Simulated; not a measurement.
**MnTlCl3: the effect of fixed moment**

Crystal: MnTlCl3.

```
Tl Mn Cl
1.0
     5.06927    0.00000    0.00000
     0.00000    5.06927    0.00000
     0.00000    0.00000    5.06927
Tl Mn Cl
1 1 3
Direct
  0.00000 0.00000 0.00000
  0.50000 0.50000 0.50000
  0.50000 0.00000 0.50000
  0.50000 0.50000 0.00000
  0.00000 0.50000 0.50000
```

The cell comes from a database or a generator and needn't be the stable form of this composition.

Alike in all runs:

| Property | Result |
| --- | --- |
| Program | unnamed code |
| Task | single point |
| Functional | PBE |
| Potentials or basis | built-in PAW |
| Cutoff | 420 eV (not typed: the program's choice for these potentials) |
| k mesh | 5 × 5 × 5 |
| Occupations | fermi-dirac, width 0.05 eV |

| fixed moment | spin | starting moments | energy over the lowest run (meV/atom) | pressure (GPa) |
| --- | --- | --- | --- | --- |
| 0 | collinear spin, program default start | - | 614.6 | -5.1 |
| 1 | collinear spin, ferromagnetic start | [0.0, 1.0, 0.0, 0.0, 0.0] μB | 474.6 | -2.7 |
| 2 | collinear spin, ferromagnetic start | [0.0, 2.0, 0.0, 0.0, 0.0] μB | 408.9 | -2.7 |
| 3 | collinear spin, ferromagnetic start | [0.0, 3.0, 0.0, 0.0, 0.0] μB | 303.8 | -2.8 |
| 4 | collinear spin, ferromagnetic start | [0.0, 4.0, 0.0, 0.0, 0.0] μB | 139.9 | -2.4 |
| 5 | collinear spin, ferromagnetic start | [0.0, 5.0, 0.0, 0.0, 0.0] μB | 0.0 | 0.0 |
| 6 | collinear spin, ferromagnetic start | [0.0, 6.0, 0.0, 0.0, 0.0] μB | ? | ? |
| 8 | collinear spin, ferromagnetic start | [0.0, 8.0, 0.0, 0.0, 0.0] μB | 1592.3 | 2.4 |

Q: What does the run with fixed moment 6 give?

A: Energy over the lowest run 479.9 meV/atom; pressure 1.4 GPa.

Worked out: The energy over the lowest run follows no smooth curve through the other rows. A parabola through the other rows of the pressure, of slope 0.976 GPa per unit of fixed moment there, gives 0.3 GPa, against the run's 1.4.

Caveats: the total moment is fixed, so each spin has its own Fermi level; the thresholds are loose for stress; a cell with one magnetic atom can't hold antiferromagnetic order, which such compounds often take (some runs).

Cost: 8 timed runs behind this (PBE single point; inputs of 5 atoms) took 2.6 to 31 s of wall time each (median 4.1 s), on 2 threads of Arm Neoverse V2. Launch command: `dft run input.yaml --threads 2 --pin off --max-ram 5632MiB --backend cpu --events-out ev --progress --plain --runs-dir out`. The hosts were shared, and the program was a development build.
